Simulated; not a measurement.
GdRh:

```
CELL_PARAMETERS angstrom
3.43500 0.00000 0.00000
0.00000 3.43500 0.00000
0.00000 0.00000 3.43500
ATOMIC_POSITIONS crystal
Gd 0.00000 0.00000 0.00000
Rh 0.50000 0.50000 0.50000
```

Base run:

```yaml
Program: an electronic-structure code
Functional: PBE
Potentials_or_basis: built-in PAW
Cutoff: "420 eV (not typed: the program's choice for these potentials)"
k_mesh: 7 × 7 × 7
Occupations: fermi-dirac, width 0.05 eV
Spin: collinear spin, ferromagnetic start
Starting_moments: "[7.0, 0.6] μB"
Fixed_moment: 7.6 μB
```

Its results: pressure 3.0 GPa; site moments Gd +7.06; Rh +0.26 μB.

Question: After a change of settings the same cell gave: pressure 22.5 GPa; site moments Gd +7.82; Rh +2.15 μB. Which change was it?
A. fixed moment from 7.6 μB to 1.9 μB; moments at the start from [7.0, 0.6] to [1.75, 0.15]
B. fixed moment from 7.6 μB to 3.8 μB; moments at the start from [7.0, 0.6] to [3.5, 0.3]
C. fixed moment from 7.6 μB to 11.4 μB; moments at the start from [7.0, 0.6] to [10.5, 0.9]
D. fixed moment from 7.6 μB to 9.5 μB; moments at the start from [7.0, 0.6] to [8.75, 0.75]

Answer: C.

Caveats: the total moment is fixed, so each spin has its own Fermi level; the thresholds are loose for stress.

Cost: 7 timed runs behind this (PBE single point; inputs of 2 atoms) needed 2.5 to 13 s of wall time each (median 3.4 s), on 2 threads of Arm Neoverse V1. Launch command: `dft run input.yaml --threads 2 --pin off --max-ram 5632MiB --backend cpu --events-out ev --progress --plain --runs-dir out`. The hosts were shared, so the times are rough. The program was a development build.
